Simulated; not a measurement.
This script for a convergence test of the plane-wave cutoff of CuI, space group F-43m with the Python package of the program (0.2.0) holds a mistake.

Script `ecut.py`:
```python
# -*- coding: utf-8 -*-
import csv

import dft

params = {
    "kgrid": (4.5, 4, 4),
    "smearing": "Fixed",
}

structure = (
    dft.Lattice.of((0.0, 3.0315, 3.0315), (3.0315, 0.0, 3.0315), (3.0315, 3.0315, 0.0))
    .atom("Cu", (0.25, 0.25, 0.25))
    .atom("I", (0.0, 0.0, 0.0))
)

setup = (
    structure.calculation()
    .functional(dft.Functional.PBE)
    .kpoints(*params["kgrid"])
    .occupations(params["smearing"])
    .band_table()
)

rows = []
for value in [250, 325, 400, 475, 550]:
    summary = setup.basis(value).run(threads=1, pin="off").report
    rows.append((value, summary["free_energy_ev"] / len(summary["lattice"]["sites"]), summary["n_iterations"], summary["gap_by_band_count_ev"], summary["n_pw"]))

with open("ecut.csv", "w", newline="") as handle:
    writer = csv.writer(handle)
    writer.writerow(["cutoff (eV)", "F/atom (eV)", "iterations", "gap by band count (eV)", "plane waves"])
    writer.writerows([round(v, 5) if isinstance(v, float) else v for v in row] for row in rows)

for row in rows[:-1]:
    shift = 1000 * (row[1] - rows[-1][1])
    print(f"{row[0]}: {shift:+.2f} meV/atom" + ("  (within 1 meV)" if abs(shift) < 1 else ""))
```

```console
$ python ecut.py
Traceback (most recent call last):
  File "ecut.py", line 18, in <module>
    structure.calculation()
    ~~~~~~~~~~~~~~~~~~~~~~~
    .functional(dft.Functional.PBE)
    ~~~~~~~~~~~~~~~~~~~~~~~~~~~~~~~~~~
    .kpoints(*params["kgrid"])
    ~~~~~~~~^^^^^^^^^^^^^^^^^^
  ...
dft.errors.InputError: .kpoints: mesh[0] is a whole number (an int, never a float), got 4.5
```
(Library frames cut from the traceback.)

Find the fault and give the corrected script.

The fault: a mesh division isn't a whole number. Mended:

```diff
--- before
+++ after
@@ -6,3 +6,2 @@
 params = {
-    "kgrid": (4.5, 4, 4),
     "smearing": "Fixed",
@@ -19,3 +18,3 @@
     .functional(dft.Functional.PBE)
-    .kpoints(*params["kgrid"])
+    .kpoints(6)
     .occupations(params["smearing"])
```

With that change:

```console
$ python ecut.py
DeckWarning: basis.ecutwfc = 250 eV is below the records' recommended 420 eV, and the density's cutoff is lower with it unless basis.ecutrho_ratio is high enough to keep the records' density cutoff: compare with a run at a higher cutoff
DeckWarning: basis.ecutwfc = 325 eV is below the records' recommended 420 eV, and the density's cutoff is lower with it unless basis.ecutrho_ratio is high enough to keep the records' density cutoff: compare with a run at a higher cutoff
DeckWarning: basis.ecutwfc = 400 eV is below the records' recommended 420 eV, and the density's cutoff is lower with it unless basis.ecutrho_ratio is high enough to keep the records' density cutoff: compare with a run at a higher cutoff
250: +1626.56 meV/atom
325: +37.22 meV/atom
400: +2.85 meV/atom
475: +0.74 meV/atom  (within 1 meV)
```
(Warnings from the package without file and line.)

`ecut.csv`, as written:
```csv
cutoff (eV),F/atom (eV),iterations,gap by band count (eV),plane waves
250,-7067.55763,7,1.45242,531
325,-7069.14697,6,1.13714,725
400,-7069.18134,6,1.12058,965
475,-7069.18345,6,1.12171,1363
550,-7069.18419,6,1.12217,1639
```

Caveats:
- No spin polarisation was allowed.
- Semilocal gaps usually lie well under measured ones.
- Of the deposited cell: the entry's cell lengths or inner coordinates differ somewhat from later room-temperature determinations.
- Without a Hubbard U or exact exchange, semilocal functionals often make such 3d compounds metallic or too weakly gapped.
- The starting cell is as deposited in a crystallographic database; the results hold for this polymorph, which needn't be the stable one.
- Levels are Kohn-Sham eigenvalues on this mesh, without spin-orbit coupling.
- Shifts are counted from the last row, which is itself no proven limit.
- It ran for 6.6 s on 1 thread of Intel(R) Xeon(R) Processor @ 2.30GHz (shared host), peak memory 0.52 GiB.
